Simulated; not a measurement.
# YSi2Ni2: non-collinear starts, part 2 of 3

Does any canted or spiral arrangement of moments in YSi2Ni2 lie below the collinear ones? The cell is run from 10 starts. System: YSi₂Ni₂, the deposited crystal structure (space group I4/mmm, primitive cell doubled); the cell holds 10 atoms. Source: COD entry 1537760.

DFT PBE, PAW, plane waves, scalar-relativistic. Earlier steps stand in the parts before.

## (3) Opposed moments ++-- along z

The input, input.yaml:

```yaml
crystal:
  lattice:
    - [-1.9795, 1.9795, 4.775]
    - [1.9795, -1.9795, 4.775]
    - [3.959, 3.959, -9.55]
  atoms:
    - { symbol: Si, position: [0.37, 0.37, 0.0] }
    - { symbol: Si, position: [0.37, 0.37, 0.5] }
    - { symbol: Si, position: [0.63, 0.63, 0.0] }
    - { symbol: Si, position: [0.63, 0.63, 0.5] }
    - { symbol: Ni, position: [0.75, 0.25, 0.25], spin: 2.0, spin_axis: [0.0, 0.0, 2.0] }
    - { symbol: Ni, position: [0.75, 0.25, 0.75], spin: 2.0, spin_axis: [0.0, 0.0, 2.0] }
    - { symbol: Ni, position: [0.25, 0.75, 0.25], spin: 2.0, spin_axis: [0.0, 0.0, -2.0] }
    - { symbol: Ni, position: [0.25, 0.75, 0.75], spin: 2.0, spin_axis: [0.0, 0.0, -2.0] }
    - { symbol: "Y", position: [0.0, 0.0, 0.0] }
    - { symbol: "Y", position: [0.0, 0.0, 0.5] }
hamiltonian:
  xc: pbe
  pseudopotentials: { kind: paw }
  noncollinear_xc: locally_collinear
basis:
  ecutwfc: 420
kpoints:
  mp_grid: { grid: [3, 3, 2] }
scf:
  occupations: { method: fermi_dirac, width: 0.1 }
  lower_state_search: "off"
  max_iter: 150
output:
  forces: true
  stress: true
  write_density: true
  write_potential: true
  elf: true
  volumetric_format: npy
magnetization:
  noncollinear: true
```

The run is started by

```console
$ dft run input.yaml --threads 4 --pin off --max-ram 9216MiB --backend cpu --events-out ev --progress --plain --runs-dir out
```

Standard output (excerpt; [...] marks lines left out):

```text
[... 25 lines as in an earlier run ...]
Starting moments: Σ|m| = 8 μB on 4 of 10 sites
[... 2 lines as in an earlier run ...]
SCF iter   1: F=—  HF=-33606.282510 eV  |F-HF|=—  |Δ(HF+E_count)|=         —  Δρ=1.76e-1  dr2=4.50e0  dr2_m=1.06e1  ethr=3.10e-3  |M|=8.52e-16 ∫|m|=3.14e0 μB  |m|>n=0.0e0 m-floor=2.6e-2 τ_xc=0.0e0  β_m=0.30  ⟨swp⟩=5.8  Hψ=3851  notcnv=0  defer=14
[...]
[... 1 line as in an earlier run ...]
[...]
WARN: the starting moments were not kept: the SCF closed with an absolute magnetisation of 2.1e-5 μB, where they sum to 8 μB in size (4 sites). That is at most 0.1 of that sum. Measured as dr2_m measures the in/out step, that magnetisation stands 4.3e-11 eV from none, at or under the [...]
  site 4: m = (+0.0000, +0.0000, +0.0000) μB, |m| = 0.0000 μB  (R = 0.94 Å)
  site 5: m = (+0.0000, +0.0000, +0.0000) μB, |m| = 0.0000 μB  (R = 0.94 Å)
  site 6: m = (+0.0000, +0.0000, -0.0000) μB, |m| = 0.0000 μB  (R = 0.94 Å)
  site 7: m = (+0.0000, +0.0000, -0.0000) μB, |m| = 0.0000 μB  (R = 0.94 Å)
  site 8: m = (+0.0000, +0.0000, +0.0000) μB, |m| = 0.0000 μB  (R = 1.26 Å)
  site 9: m = (+0.0000, +0.0000, +0.0000) μB, |m| = 0.0000 μB  (R = 1.26 Å)
Free energy (F): -33608.069675 eV
[...]
E sigma→0 (E₀):  -33607.945185 eV
Entropy (-TS):   -0.248980 eV (-24.898 meV/atom)
Fermi energy:    13.363720 eV
[... 37 lines left out: energy terms, forces, stress, bands ...]
```

Run time: 29 s. Hardware: 4 threads of Arm Neoverse V1, shared host; peak memory 1.3 GiB.

End: no moments. The energy is that of step 2 within 0.2 meV/atom.

## (4) Four moments along the body diagonals

The input, input.yaml:

```yaml
crystal:
  lattice:
    - [-1.9795, 1.9795, 4.775]
    - [1.9795, -1.9795, 4.775]
    - [3.959, 3.959, -9.55]
  atoms:
    - { symbol: Si, position: [0.37, 0.37, 0.0] }
    - { symbol: Si, position: [0.37, 0.37, 0.5] }
    - { symbol: Si, position: [0.63, 0.63, 0.0] }
    - { symbol: Si, position: [0.63, 0.63, 0.5] }
    - { symbol: Ni, position: [0.75, 0.25, 0.25], spin: 2.001, spin_axis: [1.155, 1.155, 1.155] }
    - { symbol: Ni, position: [0.75, 0.25, 0.75], spin: 2.001, spin_axis: [1.155, -1.155, -1.155] }
    - { symbol: Ni, position: [0.25, 0.75, 0.25], spin: 2.001, spin_axis: [-1.155, 1.155, -1.155] }
    - { symbol: Ni, position: [0.25, 0.75, 0.75], spin: 2.001, spin_axis: [-1.155, -1.155, 1.155] }
    - { symbol: "Y", position: [0.0, 0.0, 0.0] }
    - { symbol: "Y", position: [0.0, 0.0, 0.5] }
hamiltonian:
  xc: pbe
  pseudopotentials: { kind: paw }
  noncollinear_xc: locally_collinear
basis:
  ecutwfc: 420
kpoints:
  mp_grid: { grid: [3, 3, 2] }
scf:
  occupations: { method: fermi_dirac, width: 0.1 }
  lower_state_search: "off"
  max_iter: 150
output:
  forces: true
  stress: true
magnetization:
  noncollinear: true
```

The run is started by

```console
$ dft run input.yaml --threads 4 --pin off --max-ram 9216MiB --backend cpu --events-out ev --progress --plain --runs-dir out
```

Standard output (excerpt; [...] marks lines left out):

```text
Warning: crystal.symmetry: narrowed to the stabiliser of the k-point mesh — unitary ops 16 → 8; excluded 8 operations that carry a point of the 3×3×2 mesh (shift [0, 0, 0]) off the mesh (the run samples exactly the mesh kpoints.mp_grid names, as under crystal.symmetry.detect: false, and [...]
[... 13 lines as in an earlier run ...]
Symmetry: 8 space group operations
Moments: of one size on atoms that these operations exchange, one fixing the others by the rotation that the starting moments gave each (crystal.symmetry.detect: false holds none)
[... 5 lines as in an earlier run ...]
[...]
[... 1 line as in an earlier run ...]
Starting moments: Σ|m| = 8.004 μB on 4 of 10 sites
[...]
WARN: the starting moments were not kept: the SCF closed with an absolute magnetisation of 1.4e-5 μB, where they sum to 8.004 μB in size (4 sites). That is at most 0.1 of that sum. Measured as dr2_m measures the in/out step, that magnetisation stands 6.0e-11 eV from none, at or under the [...]
  site 2: m = (-0.0000, +0.0000, -0.0000) μB, |m| = 0.0000 μB  (R = 0.94 Å)
  site 3: m = (-0.0000, -0.0000, -0.0000) μB, |m| = 0.0000 μB  (R = 0.94 Å)
  site 4: m = (-0.0000, +0.0000, -0.0000) μB, |m| = 0.0000 μB  (R = 0.94 Å)
  site 5: m = (-0.0000, -0.0000, +0.0000) μB, |m| = 0.0000 μB  (R = 0.94 Å)
  site 6: m = (+0.0000, +0.0000, +0.0000) μB, |m| = 0.0000 μB  (R = 0.94 Å)
  site 7: m = (+0.0000, -0.0000, -0.0000) μB, |m| = 0.0000 μB  (R = 0.94 Å)
  site 8: m = (-0.0000, +0.0000, +0.0000) μB, |m| = 0.0000 μB  (R = 1.26 Å)
  site 9: m = (-0.0000, -0.0000, -0.0000) μB, |m| = 0.0000 μB  (R = 1.26 Å)
Free energy (F): -33608.069672 eV
[...]
E sigma→0 (E₀):  -33607.945182 eV
Entropy (-TS):   -0.248980 eV (-24.898 meV/atom)
Fermi energy:    13.363719 eV
[... 32 lines left out: energy terms, forces, stress ...]
```

Wall time 28 s (4 threads of Arm Neoverse V1, shared host); peak memory 1.4 GiB.

End: no moments. The energy is that of step 2 within 0.2 meV/atom.

## (5) Moments in random directions

The input, input.yaml:

```yaml
crystal:
  lattice:
    - [-1.9795, 1.9795, 4.775]
    - [1.9795, -1.9795, 4.775]
    - [3.959, 3.959, -9.55]
  atoms:
    - { symbol: Si, position: [0.37, 0.37, 0.0] }
    - { symbol: Si, position: [0.37, 0.37, 0.5] }
    - { symbol: Si, position: [0.63, 0.63, 0.0] }
    - { symbol: Si, position: [0.63, 0.63, 0.5] }
    - { symbol: Ni, position: [0.75, 0.25, 0.25], spin: 2.001, spin_axis: [-1.193, -1.412, 0.765] }
    - { symbol: Ni, position: [0.75, 0.25, 0.75], spin: 2.0, spin_axis: [0.074, -0.828, 1.819] }
    - { symbol: Ni, position: [0.25, 0.75, 0.25], spin: 2.0, spin_axis: [-0.189, -1.966, -0.314] }
    - { symbol: Ni, position: [0.25, 0.75, 0.75], spin: 2.0, spin_axis: [-1.845, -0.681, 0.361] }
    - { symbol: "Y", position: [0.0, 0.0, 0.0] }
    - { symbol: "Y", position: [0.0, 0.0, 0.5] }
hamiltonian:
  xc: pbe
  pseudopotentials: { kind: paw }
  noncollinear_xc: locally_collinear
basis:
  ecutwfc: 420
kpoints:
  mp_grid: { grid: [3, 3, 2] }
scf:
  occupations: { method: fermi_dirac, width: 0.1 }
  lower_state_search: "off"
  max_iter: 150
output:
  forces: true
  stress: true
  write_density: true
  write_potential: true
  elf: true
  volumetric_format: npy
magnetization:
  noncollinear: true
```

The run is started by

```console
$ dft run input.yaml --threads 4 --pin off --max-ram 9216MiB --backend cpu --events-out ev --progress --plain --runs-dir out
```

Standard output (excerpt; [...] marks lines left out):

```text
Warning: crystal.symmetry: narrowed to the stabiliser of the k-point mesh — unitary ops 4 → 2; excluded 2 operations that carry a point of the 3×3×2 mesh (shift [0, 0, 0]) off the mesh (the run samples exactly the mesh kpoints.mp_grid names, as under crystal.symmetry.detect: false, and [...]
[... 13 lines as in an earlier run ...]
Symmetry: 2 space group operations
[... 1 line as in an earlier run ...]
k-points: 12 of 18
[... 8 lines as in an earlier run ...]
Starting moments: Σ|m| = 8.001 μB on 4 of 10 sites
[... 2 lines as in an earlier run ...]
[...]
WARN: the starting moments were not kept: the SCF closed with an absolute magnetisation of 1.6e-5 μB, where they sum to 8.001 μB in size (4 sites). That is at most 0.1 of that sum. Measured as dr2_m measures the in/out step, that magnetisation stands 6.6e-11 eV from none, at or under the [...]
  site 2: m = (-0.0000, -0.0000, -0.0000) μB, |m| = 0.0000 μB  (R = 0.94 Å)
  site 3: m = (-0.0000, -0.0000, -0.0000) μB, |m| = 0.0000 μB  (R = 0.94 Å)
  site 4: m = (-0.0000, +0.0000, +0.0000) μB, |m| = 0.0000 μB  (R = 0.94 Å)
  site 5: m = (-0.0000, +0.0000, -0.0000) μB, |m| = 0.0000 μB  (R = 0.94 Å)
  site 6: m = (-0.0000, -0.0000, -0.0000) μB, |m| = 0.0000 μB  (R = 0.94 Å)
  site 7: m = (-0.0000, +0.0000, -0.0000) μB, |m| = 0.0000 μB  (R = 0.94 Å)
  site 8: m = (-0.0000, -0.0000, +0.0000) μB, |m| = 0.0000 μB  (R = 1.26 Å)
  site 9: m = (-0.0000, -0.0000, +0.0000) μB, |m| = 0.0000 μB  (R = 1.26 Å)
Free energy (F): -33608.069672 eV
[...]
E sigma→0 (E₀):  -33607.945182 eV
Entropy (-TS):   -0.248980 eV (-24.898 meV/atom)
Fermi energy:    13.363714 eV
[... 37 lines left out: energy terms, forces, stress, bands ...]
```

Wall time 68 s (4 threads of Arm Neoverse V1, shared host); peak memory 1.6 GiB.

Final moments: no moments. The energy is that of step 2 within 0.2 meV/atom.

## (6) Moments ++-- canted by 20 degrees

input.yaml: that of step 5 with these lines changed.

```diff
@@ -10,6 +10,6 @@
     - { symbol: Si, position: [0.63, 0.63, 0.5] }
-    - { symbol: Ni, position: [0.75, 0.25, 0.25], spin: 2.001, spin_axis: [-1.193, -1.412, 0.765] }
-    - { symbol: Ni, position: [0.75, 0.25, 0.75], spin: 2.0, spin_axis: [0.074, -0.828, 1.819] }
-    - { symbol: Ni, position: [0.25, 0.75, 0.25], spin: 2.0, spin_axis: [-0.189, -1.966, -0.314] }
-    - { symbol: Ni, position: [0.25, 0.75, 0.75], spin: 2.0, spin_axis: [-1.845, -0.681, 0.361] }
+    - { symbol: Ni, position: [0.75, 0.25, 0.25], spin: 2.0, spin_axis: [0.684, 0.0, 1.879] }
+    - { symbol: Ni, position: [0.75, 0.25, 0.75], spin: 2.0, spin_axis: [0.684, 0.0, 1.879] }
+    - { symbol: Ni, position: [0.25, 0.75, 0.25], spin: 2.0, spin_axis: [0.684, 0.0, -1.879] }
+    - { symbol: Ni, position: [0.25, 0.75, 0.75], spin: 2.0, spin_axis: [0.684, 0.0, -1.879] }
     - { symbol: "Y", position: [0.0, 0.0, 0.0] }
```

The run is started by

```console
$ dft run input.yaml --threads 4 --pin off --max-ram 9216MiB --backend cpu --events-out ev --progress --plain --runs-dir out
```

Standard output (excerpt; [...] marks lines left out):

```text
[... 25 lines as in an earlier run ...]
Starting moments: Σ|m| = 8 μB on 4 of 10 sites
[... 2 lines as in an earlier run ...]
SCF iter   1: F=—  HF=-33606.335719 eV  |F-HF|=—  |Δ(HF+E_count)|=         —  Δρ=1.66e-1  dr2=4.74e0  dr2_m=1.02e1  ethr=3.10e-3  |M|=1.25e0 ∫|m|=3.31e0 μB  |m|>n=0.0e0 m-floor=0.0e0 τ_xc=1.0e-2  β_m=0.30  ⟨swp⟩=5.9  Hψ=3900  notcnv=0  defer=9
[...]
[... 1 line as in an earlier run ...]
[...]
WARN: the starting moments were not kept: the SCF closed with an absolute magnetisation of 2.0e-5 μB, where they sum to 8 μB in size (4 sites). That is at most 0.1 of that sum. Measured as dr2_m measures the in/out step, that magnetisation stands 3.7e-11 eV from none, at or under the [...]
  site 4: m = (+0.0000, -0.0000, -0.0000) μB, |m| = 0.0000 μB  (R = 0.94 Å)
  site 5: m = (+0.0000, -0.0000, -0.0000) μB, |m| = 0.0000 μB  (R = 0.94 Å)
  site 6: m = (+0.0000, -0.0000, +0.0000) μB, |m| = 0.0000 μB  (R = 0.94 Å)
  site 7: m = (+0.0000, -0.0000, +0.0000) μB, |m| = 0.0000 μB  (R = 0.94 Å)
  site 8: m = (+0.0000, -0.0000, +0.0000) μB, |m| = 0.0000 μB  (R = 1.26 Å)
  site 9: m = (+0.0000, -0.0000, +0.0000) μB, |m| = 0.0000 μB  (R = 1.26 Å)
Free energy (F): -33608.069672 eV
[...]
E sigma→0 (E₀):  -33607.945182 eV
Entropy (-TS):   -0.248979 eV (-24.898 meV/atom)
Fermi energy:    13.363709 eV
[... 37 lines left out: energy terms, forces, stress, bands ...]
```

Run time: 33 s. Hardware: 4 threads of Arm Neoverse V1, shared host; peak memory 1.4 GiB.

Final moments: no moments. The energy is that of step 2 within 0.2 meV/atom.

## (7) Moments in random directions

The input, input.yaml:

```yaml
crystal:
  lattice:
    - [-1.9795, 1.9795, 4.775]
    - [1.9795, -1.9795, 4.775]
    - [3.959, 3.959, -9.55]
  atoms:
    - { symbol: Si, position: [0.37, 0.37, 0.0] }
    - { symbol: Si, position: [0.37, 0.37, 0.5] }
    - { symbol: Si, position: [0.63, 0.63, 0.0] }
    - { symbol: Si, position: [0.63, 0.63, 0.5] }
    - { symbol: Ni, position: [0.75, 0.25, 0.25], spin: 2.0, spin_axis: [-0.461, -0.238, 1.932] }
    - { symbol: Ni, position: [0.75, 0.25, 0.75], spin: 2.0, spin_axis: [0.356, 1.196, 1.563] }
    - { symbol: Ni, position: [0.25, 0.75, 0.25], spin: 2.0, spin_axis: [-1.128, 1.449, 0.792] }
    - { symbol: Ni, position: [0.25, 0.75, 0.75], spin: 2.0, spin_axis: [-0.543, -0.976, 1.659] }
    - { symbol: "Y", position: [0.0, 0.0, 0.0] }
    - { symbol: "Y", position: [0.0, 0.0, 0.5] }
hamiltonian:
  xc: pbe
  pseudopotentials: { kind: paw }
  noncollinear_xc: locally_collinear
basis:
  ecutwfc: 420
kpoints:
  mp_grid: { grid: [3, 3, 2] }
scf:
  occupations: { method: fermi_dirac, width: 0.1 }
  lower_state_search: "off"
  max_iter: 150
output:
  forces: true
  stress: true
magnetization:
  noncollinear: true
```

The run is started by

```console
$ dft run input.yaml --threads 4 --pin off --max-ram 9216MiB --backend cpu --events-out ev --progress --plain --runs-dir out
```

Standard output (excerpt; [...] marks lines left out):

```text
[... 25 lines as in an earlier run ...]
Starting moments: Σ|m| = 8 μB on 4 of 10 sites
[... 2 lines as in an earlier run ...]
SCF iter   1: F=—  HF=-33606.562654 eV  |F-HF|=—  |Δ(HF+E_count)|=         —  Δρ=1.16e-1  dr2=5.82e0  dr2_m=8.28e0  ethr=3.10e-3  |M|=2.71e0 ∫|m|=3.70e0 μB  |m|>n=0.0e0 m-floor=0.0e0 τ_xc=4.4e-4  β_m=0.30  ⟨swp⟩=5.7  Hψ=5846  notcnv=0  defer=5
[...]
[... 1 line as in an earlier run ...]
[...]
WARN: the starting moments were not kept: the SCF closed with an absolute magnetisation of 2.3e-5 μB, where they sum to 8 μB in size (4 sites). That is at most 0.1 of that sum. Measured as dr2_m measures the in/out step, that magnetisation stands 9.0e-11 eV from none, at or under the [...]
  site 4: m = (+0.0000, -0.0000, +0.0000) μB, |m| = 0.0000 μB  (R = 0.94 Å)
  site 5: m = (+0.0000, -0.0000, -0.0000) μB, |m| = 0.0000 μB  (R = 0.94 Å)
  site 6: m = (+0.0000, -0.0000, -0.0000) μB, |m| = 0.0000 μB  (R = 0.94 Å)
  site 7: m = (-0.0000, -0.0000, -0.0000) μB, |m| = 0.0000 μB  (R = 0.94 Å)
  site 8: m = (+0.0000, -0.0000, -0.0000) μB, |m| = 0.0000 μB  (R = 1.26 Å)
  site 9: m = (+0.0000, -0.0000, -0.0000) μB, |m| = 0.0000 μB  (R = 1.26 Å)
Free energy (F): -33608.069672 eV
[...]
E sigma→0 (E₀):  -33607.945182 eV
Entropy (-TS):   -0.248980 eV (-24.898 meV/atom)
Fermi energy:    13.363717 eV
[... 32 lines left out: energy terms, forces, stress ...]
```

Run time: 55 s. Hardware: 4 threads of Arm Neoverse V1, shared host; peak memory 1.6 GiB.

Final moments: no moments. The energy is that of step 2 within 0.2 meV/atom.

## (8) Opposed moments +-+- along z

input.yaml: that of step 7 with these lines changed.

```diff
@@ -10,6 +10,6 @@
     - { symbol: Si, position: [0.63, 0.63, 0.5] }
-    - { symbol: Ni, position: [0.75, 0.25, 0.25], spin: 2.0, spin_axis: [-0.461, -0.238, 1.932] }
-    - { symbol: Ni, position: [0.75, 0.25, 0.75], spin: 2.0, spin_axis: [0.356, 1.196, 1.563] }
-    - { symbol: Ni, position: [0.25, 0.75, 0.25], spin: 2.0, spin_axis: [-1.128, 1.449, 0.792] }
-    - { symbol: Ni, position: [0.25, 0.75, 0.75], spin: 2.0, spin_axis: [-0.543, -0.976, 1.659] }
+    - { symbol: Ni, position: [0.75, 0.25, 0.25], spin: 2.0, spin_axis: [0.0, 0.0, 2.0] }
+    - { symbol: Ni, position: [0.75, 0.25, 0.75], spin: 2.0, spin_axis: [0.0, 0.0, -2.0] }
+    - { symbol: Ni, position: [0.25, 0.75, 0.25], spin: 2.0, spin_axis: [0.0, 0.0, 2.0] }
+    - { symbol: Ni, position: [0.25, 0.75, 0.75], spin: 2.0, spin_axis: [0.0, 0.0, -2.0] }
     - { symbol: "Y", position: [0.0, 0.0, 0.0] }
```

The run is started by

```console
$ dft run input.yaml --threads 4 --pin off --max-ram 9216MiB --backend cpu --events-out ev --progress --plain --runs-dir out
```

Standard output (excerpt; [...] marks lines left out):

```text
[... 25 lines as in an earlier run ...]
Starting moments: Σ|m| = 8 μB on 4 of 10 sites
[... 2 lines as in an earlier run ...]
SCF iter   1: F=—  HF=-33606.454648 eV  |F-HF|=—  |Δ(HF+E_count)|=         —  Δρ=1.61e-1  dr2=5.56e0  dr2_m=8.84e0  ethr=3.10e-3  |M|=1.27e-16 ∫|m|=3.55e0 μB  |m|>n=0.0e0 m-floor=1.3e-2 τ_xc=0.0e0  β_m=0.30  ⟨swp⟩=5.9  Hψ=3891  notcnv=0  defer=12
[...]
[... 1 line as in an earlier run ...]
[...]
WARN: the starting moments were not kept: the SCF closed with an absolute magnetisation of 6.4e-6 μB, where they sum to 8 μB in size (4 sites). That is at most 0.1 of that sum. Measured as dr2_m measures the in/out step, that magnetisation stands 7.3e-12 eV from none, at or under the [...]
  site 4: m = (+0.0000, +0.0000, -0.0000) μB, |m| = 0.0000 μB  (R = 0.94 Å)
  site 5: m = (+0.0000, +0.0000, +0.0000) μB, |m| = 0.0000 μB  (R = 0.94 Å)
  site 6: m = (+0.0000, +0.0000, -0.0000) μB, |m| = 0.0000 μB  (R = 0.94 Å)
  site 7: m = (+0.0000, +0.0000, +0.0000) μB, |m| = 0.0000 μB  (R = 0.94 Å)
  site 8: m = (+0.0000, +0.0000, -0.0000) μB, |m| = 0.0000 μB  (R = 1.26 Å)
  site 9: m = (+0.0000, +0.0000, +0.0000) μB, |m| = 0.0000 μB  (R = 1.26 Å)
Free energy (F): -33608.069675 eV
[...]
E sigma→0 (E₀):  -33607.945185 eV
Entropy (-TS):   -0.248980 eV (-24.898 meV/atom)
Fermi energy:    13.363715 eV
[... 32 lines left out: energy terms, forces, stress ...]
```

Wall time 26 s (4 threads of Arm Neoverse V1, shared host); peak memory 1.3 GiB.

Final moments: no moments. The energy is that of step 2 within 0.2 meV/atom.

## (9) Opposed moments +--+ along z

input.yaml: that of step 8 with these lines changed.

```diff
@@ -12,4 +12,4 @@
     - { symbol: Ni, position: [0.75, 0.25, 0.75], spin: 2.0, spin_axis: [0.0, 0.0, -2.0] }
-    - { symbol: Ni, position: [0.25, 0.75, 0.25], spin: 2.0, spin_axis: [0.0, 0.0, 2.0] }
-    - { symbol: Ni, position: [0.25, 0.75, 0.75], spin: 2.0, spin_axis: [0.0, 0.0, -2.0] }
+    - { symbol: Ni, position: [0.25, 0.75, 0.25], spin: 2.0, spin_axis: [0.0, 0.0, -2.0] }
+    - { symbol: Ni, position: [0.25, 0.75, 0.75], spin: 2.0, spin_axis: [0.0, 0.0, 2.0] }
     - { symbol: "Y", position: [0.0, 0.0, 0.0] }
@@ -31,2 +31,6 @@
   stress: true
+  write_density: true
+  write_potential: true
+  elf: true
+  volumetric_format: npy
 magnetization:
```

The run is started by

```console
$ dft run input.yaml --threads 4 --pin off --max-ram 9216MiB --backend cpu --events-out ev --progress --plain --runs-dir out
```

Standard output (excerpt; [...] marks lines left out):

```text
[... 25 lines as in an earlier run ...]
Starting moments: Σ|m| = 8 μB on 4 of 10 sites
[... 2 lines as in an earlier run ...]
SCF iter   1: F=—  HF=-33606.482882 eV  |F-HF|=—  |Δ(HF+E_count)|=         —  Δρ=1.63e-1  dr2=5.39e0  dr2_m=9.06e0  ethr=3.10e-3  |M|=3.02e-17 ∫|m|=3.48e0 μB  |m|>n=0.0e0 m-floor=1.3e-2 τ_xc=0.0e0  β_m=0.30  ⟨swp⟩=5.5  Hψ=3820  notcnv=0  defer=13
[...]
[... 1 line as in an earlier run ...]
[...]
WARN: the starting moments were not kept: the SCF closed with an absolute magnetisation of 1.0e-5 μB, where they sum to 8 μB in size (4 sites). That is at most 0.1 of that sum. Measured as dr2_m measures the in/out step, that magnetisation stands 3.2e-11 eV from none, at or under the [...]
  site 4: m = (+0.0000, +0.0000, -0.0000) μB, |m| = 0.0000 μB  (R = 0.94 Å)
  site 5: m = (+0.0000, +0.0000, +0.0000) μB, |m| = 0.0000 μB  (R = 0.94 Å)
  site 6: m = (+0.0000, +0.0000, +0.0000) μB, |m| = 0.0000 μB  (R = 0.94 Å)
  site 7: m = (+0.0000, +0.0000, -0.0000) μB, |m| = 0.0000 μB  (R = 0.94 Å)
  site 8: m = (+0.0000, +0.0000, +0.0000) μB, |m| = 0.0000 μB  (R = 1.26 Å)
  site 9: m = (+0.0000, +0.0000, -0.0000) μB, |m| = 0.0000 μB  (R = 1.26 Å)
Free energy (F): -33608.069675 eV
[...]
E sigma→0 (E₀):  -33607.945185 eV
Entropy (-TS):   -0.248980 eV (-24.898 meV/atom)
Fermi energy:    13.363714 eV
[... 37 lines left out: energy terms, forces, stress, bands ...]
```

Run time: 35 s. Hardware: 4 threads of Arm Neoverse V1, shared host; peak memory 1.3 GiB.

End: no moments. The energy is that of step 2 within 0.2 meV/atom.

(Continued in part 3 of 3.)
